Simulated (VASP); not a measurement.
The system is BiTeBr.

```xyz
3
Lattice="4.3096 0.0000 0.0000 -2.1548 3.7322 0.0000 0.0000 0.0000 6.8078" Properties=species:S:1:pos:R:3 pbc="T T T"
Bi    0.0000    0.0000    0.0419
Te    0.0000    2.4882    1.7764
Br    2.1548    1.2441    4.9896
```

The cell is a database's computed one.

Base run:

```yaml
Program: VASP 6.6.1
Functional: r2SCAN
Potentials_or_basis: VASP PAW PBE potentials, release 64 (Bi_d, Te, Br)
Cutoff: 520 eV
k_mesh: 8 × 8 × 4
Occupations: gaussian, width 0.02 eV
Spin: no spin polarisation
```

Its results: band gap on the k mesh 1.56 eV, direct.

Question: The run is repeated on the same cell with these changes: functional from r2SCAN to LDA; potentials or basis from VASP PAW PBE potentials, release 64 (Bi_d, Te, Br) to VASP PAW LDA potentials, release 64 (Bi_d, Te, Br). What comes out?

Answer: Band gap on the k mesh 1.14 eV, direct.

Caveats: spin-orbit coupling is left out, which as a rule narrows the gap of such compounds by several tenths of an eV.

A k mesh can miss the band edges.

Wall time of the runs with 3 atoms in the input: LDA band structure, 81 s; r2SCAN band structure, 6 min. They ran on one MPI rank of Intel Xeon 6975P-C (Granite Rapids). Launch command: `mpirun -np 1 vasp_std > vasp.out`. Each time covers all that its run computed. The hosts were shared with other jobs, which can slow a run.
